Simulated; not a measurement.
Runs of the program on Fe. The structure is orthorhombic, space group Fmmm (No. 69). Conventional cell: a = 2.997 Å, b = 3.883 Å, c = 3.930 Å, α = 90.00°, β = 90.00°, γ = 90.00°. Fe (site symmetry mmm) is surrounded by 12 Fe at 2.45 to 2.76 Å.

| task | level | spin | U | cell | k mesh | cutoff (eV) | smearing | hubbard projectors | double counting | gap on the mesh (eV) | pressure (GPa) | moment (μB) | relaxed volume (Å³/atom) |
| --- | --- | --- | --- | --- | --- | --- | --- | --- | --- | --- | --- | --- | --- |
| relaxation of cell and atoms | PBEsol+D3(BJ)+ATM | collinear, ferromagnetic start | - | relaxed | 13 × 13 × 13 | 420 | fermi-dirac 0.05 eV | - | - | none | 0.0 | 2.03 | 10.60 |
| relaxation of cell and atoms | BLYP | collinear, ferromagnetic start | - | relaxed | 13 × 13 × 13 | 420 | fermi-dirac 0.05 eV | - | - | none | 0.0 | 2.16 | (a) |
| single point | r2SCAN+U | collinear, random start | Fe d U = 2 eV | cell strained at random at fixed volume | 13 × 13 × 13 | 500 | methfessel-paxton 0.2 eV | ortho-atomic (the default) | fll (the default) | none | (b) | 2.72 | - |
| phonons | LDA | collinear, ferromagnetic start | - | as given | 10 × 10 × 10 | 420 | fermi-dirac 0.05 eV | - | - | none | - | 2.15 | - |
| density of states | PBEsol+U | collinear, random start | Fe d U = 6.2 eV | as given | 13 × 13 × 13 | 420 | methfessel-paxton 0.2 eV | ortho-atomic (the default) | fll (the default) | none | 45.5 | 2.93 | - |

Alike in all rows: potentials or basis built-in PAW.

Problem. Fill in the values left out.

Solution. (a) 11.81; (b) 12.9.

Caveats: the PAW data sets come from PBE, with cores solved anew for the run's functional, which leaves a small shift of forces and pressure; the plane-wave basis is chosen anew once the cell has moved, so the energies of steps on either side of that aren't comparable (some runs); the magnetic or orbital state may not be the lowest (some runs); the U is typed as a test and isn't derived for this compound (some runs); pairwise dispersion overbinds metals, which lowers pressure and volume (some runs); the potentials were made for another functional, which shifts forces and pressure (some runs); the pressure on the cell as given is tens of GPa (some runs).

A k mesh can miss the band edges.

A gap of «none» marks a metal or a gap under the smearing width.

Not every run made on this cell is shown here.

Timing: 5 timed runs behind this took 5.6 s to 7.6 min of wall time each (median 46 s), on 1 to 2 threads of various AMD EPYC and Intel Xeon processors. Of these: LDA phonon run, 5.6 s on 2 threads; BLYP cell relaxation, 32 s on 2 threads; r2SCAN+U single point, 2.1 min on one thread. Launch command of the longest: `dft run input.yaml --threads 1 --pin off --max-ram 3584MiB --backend cpu --events-out ev --progress --plain --runs-dir out`. Each time covers all that its run computed. The hosts were shared, so the times are rough. The program was a development build.
